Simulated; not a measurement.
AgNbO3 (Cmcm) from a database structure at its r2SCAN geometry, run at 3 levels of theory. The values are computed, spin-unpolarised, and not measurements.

The r2SCAN input:
```yaml
crystal:
  lattice:
    - [3.9031978326, -3.9353749559, 0.0]
    - [3.9031978326, 3.9353749559, 0.0]
    - [0.0, 0.0, 7.8841137918]
  atoms:
    - { symbol: Nb, position: [0.5, 0.0, 0.0] }
    - { symbol: Nb, position: [0.0, 0.5, 0.0] }
    - { symbol: Nb, position: [0.5, 0.0, 0.5] }
    - { symbol: Nb, position: [0.0, 0.5, 0.5] }
    - { symbol: Ag, position: [0.0060340361, 0.9939659639, 0.75] }
    - { symbol: Ag, position: [0.9939659639, 0.0060340361, 0.25] }
    - { symbol: Ag, position: [0.5041357699, 0.4958642301, 0.75] }
    - { symbol: Ag, position: [0.4958642301, 0.5041357699, 0.25] }
    - { symbol: O, position: [0.7091905823, 0.7091905823, 0.0] }
    - { symbol: O, position: [0.7091905823, 0.7091905823, 0.5] }
    - { symbol: O, position: [0.2908094177, 0.2908094177, 0.0] }
    - { symbol: O, position: [0.2908094177, 0.2908094177, 0.5] }
    - { symbol: O, position: [0.7886830734, 0.2113169266, 0.9655148592] }
    - { symbol: O, position: [0.2113169266, 0.7886830734, 0.0344851408] }
    - { symbol: O, position: [0.7886830734, 0.2113169266, 0.5344851408] }
    - { symbol: O, position: [0.2113169266, 0.7886830734, 0.4655148592] }
    - { symbol: O, position: [0.4586544594, 0.9715703448, 0.75] }
    - { symbol: O, position: [0.9715703448, 0.4586544594, 0.25] }
    - { symbol: O, position: [0.5413455406, 0.0284296552, 0.25] }
    - { symbol: O, position: [0.0284296552, 0.5413455406, 0.75] }
kpoints:
  mp_grid: { grid: [6, 6, 4] }
  band_path:
    path:
      - [0.0, 0.0, 0.0]
      - [-0.5, 0.5, 0.0]
      - [-0.495928523, 0.504071477, 0.0]
      - [0.495928523, 0.495928523, 0.0]
      - [0.0, 0.0, 0.5]
      - [0.495928523, 0.495928523, 0.5]
      - [-0.495928523, 0.504071477, 0.5]
      - [-0.5, 0.5, 0.5]
      - [0.0, 0.5, 0.0]
    npoints: 1
hamiltonian:
  xc: r2scan
scf:
  occupations: { method: fixed }
  n_extra_bands: 9
output:
  forces: true
  stress: true
  eigenvalues: true
```

Main results, then, where recorded, the levels near the gap in eV from the Fermi energy (columns number the bands from 0), one row a point of the path (Γ, Y, C₀, Σ₀, Z, A₀, E₀, T, S):
```
Crystal: 20 atoms, lattice volume = 242.209 Å³
Symmetry: 8 space group operations
Space group: Cmcm (ITA 63)
```
```
Basis set: ecut = 500 eV, 6181 PW (Γ)
k-points: 39 of 144
SCF converged after 9 iterations
Free energy (F): -55503.498267 eV
Fermi energy:    11.171482 eV
--- Forces (eV/Å), atoms counted from 1 ---
  atom   1  Nb      0.00000      0.00000      0.00000
  atom   2  Nb      0.00000      0.00000      0.00000
  atom   3  Nb      0.00000      0.00000      0.00000
  atom   4  Nb      0.00000      0.00000      0.00000
  atom   5  Ag      0.00000    -0.00052      0.00000
  atom   6  Ag      0.00000      0.00052      0.00000
  atom   7  Ag      0.00000    -0.00111      0.00000
  atom   8  Ag      0.00000      0.00111      0.00000
  atom   9  O     -0.00228      0.00000      0.00000
  atom  10  O     -0.00228      0.00000      0.00000
  atom  11  O       0.00228      0.00000      0.00000
  atom  12  O       0.00228      0.00000      0.00000
  atom  13  O       0.00000      0.00108      0.00174
  atom  14  O       0.00000    -0.00108    -0.00174
  atom  15  O       0.00000      0.00108    -0.00174
  atom  16  O       0.00000    -0.00108      0.00174
  atom  17  O       0.00170    -0.00083      0.00000
  atom  18  O       0.00170      0.00083      0.00000
  atom  19  O     -0.00170      0.00083      0.00000
  atom  20  O     -0.00170    -0.00083      0.00000
--- Stress (GPa, compression-positive) ---
       -0.016700       0.000000       0.000000
        0.000000       0.021245       0.000000
        0.000000       0.000000       0.030436
  P = ⅓ Tr σ = 0.0117 GPa (0.117 kbar)
```
```tsv
band_95	band_96	band_97	band_98	band_99	band_100	band_101	band_102
-0.449	-0.409	-0.271	-0.207	-0.199	1.517	1.603	1.648
-0.248	-0.211	-0.150	-0.050	0.000	1.414	1.491	3.451
-0.248	-0.211	-0.150	-0.050	0.000	1.414	1.492	3.451
-0.248	-0.211	-0.150	-0.050	0.000	1.414	1.492	3.451
-0.494	-0.182	-0.182	-0.176	-0.176	1.600	1.600	2.752
-0.445	-0.437	-0.437	-0.273	-0.273	2.696	2.696	2.798
-0.445	-0.437	-0.437	-0.273	-0.273	2.696	2.696	2.798
-0.445	-0.437	-0.437	-0.273	-0.273	2.696	2.696	2.798
-0.481	-0.401	-0.321	-0.293	-0.256	2.727	2.783	2.818
```

r2SCAN gives a direct gap of 1.41 eV at Y.

HSE06. Against the first input these blocks differ (the band path and keys that only write files left aside):
```yaml
kpoints:
  mp_grid: { grid: [4, 4, 2] }
hamiltonian:
  xc: hse06
```

```
Basis set: ecut = 420 eV, 4759 PW (Γ)
k-points: 14 of 32
Exchange kernel: α = 0.2500, screened, ω = 0.2079 Å⁻¹, Wigner–Seitz truncation, v(0) = 1042.0673 eV·Å³, q-mesh 4×4×2
hybrid outer 1: dexx = +1.616e-1 eV, tail = 2.76e-4 eV
hybrid outer 2: dexx = +1.411e-5 eV, tail = 1.20e-7 eV, Δε = 2.22e-3 eV, ΔF = 7.18e-3 eV/Å
hybrid outer 3: dexx = +6.666e-9 eV, tail = 6.50e-9 eV, Δε = 2.32e-4 eV, ΔF = 6.36e-5 eV/Å
hybrid SCF converged: 3 outer / 18 inner (+4 warm-up)
Free energy (F): -55406.821782 eV
Fermi energy:    10.350570 eV
--- Forces (eV/Å), atoms counted from 1 ---
  atom   1  Nb      0.00000      0.00000      0.00000
  atom   2  Nb      0.00000      0.00000      0.00000
  atom   3  Nb      0.00000      0.00000      0.00000
  atom   4  Nb      0.00000      0.00000      0.00000
  atom   5  Ag      0.00000    -0.00762      0.00000
  atom   6  Ag      0.00000      0.00762      0.00000
  atom   7  Ag      0.00000      0.00222      0.00000
  atom   8  Ag      0.00000    -0.00222      0.00000
  atom   9  O       0.14524      0.00000      0.00000
  atom  10  O       0.14524      0.00000      0.00000
  atom  11  O     -0.14524      0.00000      0.00000
  atom  12  O     -0.14524      0.00000      0.00000
  atom  13  O       0.00000      0.13885      0.11587
  atom  14  O       0.00000    -0.13885    -0.11587
  atom  15  O       0.00000      0.13885    -0.11587
  atom  16  O       0.00000    -0.13885      0.11587
  atom  17  O       0.11773    -0.02435      0.00000
  atom  18  O       0.11773      0.02435      0.00000
  atom  19  O     -0.11773      0.02435      0.00000
  atom  20  O     -0.11773    -0.02435      0.00000
--- Stress (GPa, compression-positive) ---
       -1.966492       0.000000       0.000000
        0.000000      -1.955189       0.000000
        0.000000       0.000000      -1.791377
  P = ⅓ Tr σ = -1.9044 GPa (-19.044 kbar)
```
```tsv
band_95	band_96	band_97	band_98	band_99	band_100	band_101	band_102
-0.490	-0.459	-0.285	-0.201	-0.143	2.530	2.598	2.650
-0.268	-0.210	-0.072	-0.043	0.000	2.419	2.501	4.624
-0.269	-0.210	-0.071	-0.043	0.000	2.419	2.502	4.624
-0.269	-0.210	-0.071	-0.043	0.000	2.419	2.502	4.624
-0.457	-0.169	-0.169	-0.164	-0.164	2.611	2.611	3.855
-0.488	-0.426	-0.426	-0.273	-0.273	3.793	3.793	3.905
-0.488	-0.426	-0.426	-0.273	-0.273	3.793	3.793	3.905
-0.488	-0.426	-0.426	-0.273	-0.273	3.793	3.793	3.905
-0.521	-0.390	-0.302	-0.296	-0.266	3.830	3.875	3.926
```

HSE06 gives a direct gap of 2.42 eV at Y. With the atoms held, the mean pressure is -1.9 GPa (compression positive). The stress of a hybrid is loosely converged here.

PBE0. Against the first input these blocks differ (the band path and keys that only write files left aside):
```yaml
kpoints:
  mp_grid: { grid: [4, 4, 2] }
hamiltonian:
  xc: pbe0
```

```
Basis set: ecut = 420 eV, 4759 PW (Γ)
k-points: 14 of 32
Exchange kernel: α = 0.2500, full range, Wigner–Seitz truncation, v(0) = 13257.7081 eV·Å³, q-mesh 4×4×2
hybrid outer 1: dexx = +2.225e-1 eV, tail = 3.99e-4 eV
hybrid outer 2: dexx = +1.168e-5 eV, tail = 1.56e-7 eV, Δε = 3.95e-3 eV, ΔF = 9.34e-3 eV/Å
hybrid outer 3: dexx = +8.373e-9 eV, tail = 6.21e-9 eV, Δε = 2.08e-4 eV, ΔF = 7.49e-5 eV/Å
hybrid SCF converged: 3 outer / 17 inner (+4 warm-up)
Free energy (F): -55404.150224 eV
Fermi energy:    9.972349 eV
--- Forces (eV/Å), atoms counted from 1 ---
  atom   1  Nb      0.00000      0.00000      0.00000
  atom   2  Nb      0.00000      0.00000      0.00000
  atom   3  Nb      0.00000      0.00000      0.00000
  atom   4  Nb      0.00000      0.00000      0.00000
  atom   5  Ag      0.00000    -0.00975      0.00000
  atom   6  Ag      0.00000      0.00975      0.00000
  atom   7  Ag      0.00000      0.00181      0.00000
  atom   8  Ag      0.00000    -0.00181      0.00000
  atom   9  O       0.14451      0.00000      0.00000
  atom  10  O       0.14451      0.00000      0.00000
  atom  11  O     -0.14451      0.00000      0.00000
  atom  12  O     -0.14451      0.00000      0.00000
  atom  13  O       0.00000      0.13940      0.11498
  atom  14  O       0.00000    -0.13940    -0.11498
  atom  15  O       0.00000      0.13940    -0.11498
  atom  16  O       0.00000    -0.13940      0.11498
  atom  17  O       0.11575    -0.02485      0.00000
  atom  18  O       0.11575      0.02485      0.00000
  atom  19  O     -0.11575      0.02485      0.00000
  atom  20  O     -0.11575    -0.02485      0.00000
--- Stress (GPa, compression-positive) ---
       -2.072580       0.000000       0.000000
        0.000000      -2.054012       0.000000
        0.000000       0.000000      -1.877374
  P = ⅓ Tr σ = -2.0013 GPa (-20.013 kbar)
```
```tsv
band_95	band_96	band_97	band_98	band_99	band_100	band_101	band_102
-0.504	-0.480	-0.290	-0.206	-0.159	3.254	3.327	3.376
-0.282	-0.215	-0.085	-0.045	0.000	3.141	3.223	5.381
-0.282	-0.215	-0.085	-0.045	0.000	3.141	3.224	5.381
-0.282	-0.215	-0.085	-0.045	0.000	3.141	3.224	5.381
-0.475	-0.181	-0.181	-0.176	-0.176	3.337	3.337	4.603
-0.503	-0.440	-0.440	-0.288	-0.288	4.540	4.540	4.653
-0.503	-0.440	-0.440	-0.288	-0.288	4.540	4.540	4.653
-0.503	-0.440	-0.440	-0.288	-0.288	4.540	4.540	4.653
-0.536	-0.403	-0.318	-0.308	-0.279	4.579	4.625	4.676
```

With PBE0 the gap is 3.14 eV and direct, at Y. With the atoms held, the mean pressure is -2.0 GPa (compression positive). (The program warns that its thresholds are loose for a hybrid's stress.)

Small level splittings and stresses of the hybrids carry the error of their coarser meshes.

Totals of different functionals can't be compared.

Spin-orbit coupling is left out.

The meshes of the hybrids are coarse, so their gaps aren't converged to the digits shown.

Wall-clock times with 20 atoms in the input: r2SCAN single point, 11 s; PBE band structure, 16 s; r2SCAN relaxation, 18 s; PBE relaxation, 20 s; HSE06 single point, 2.3 min; PBE0 single point, 2.6 min. They ran on one NVIDIA H100 GPU, with 2 threads of AMD EPYC 7R13 (Zen 3). Each time covers all that its run computed. The hosts were shared with other jobs. The program was a development build.
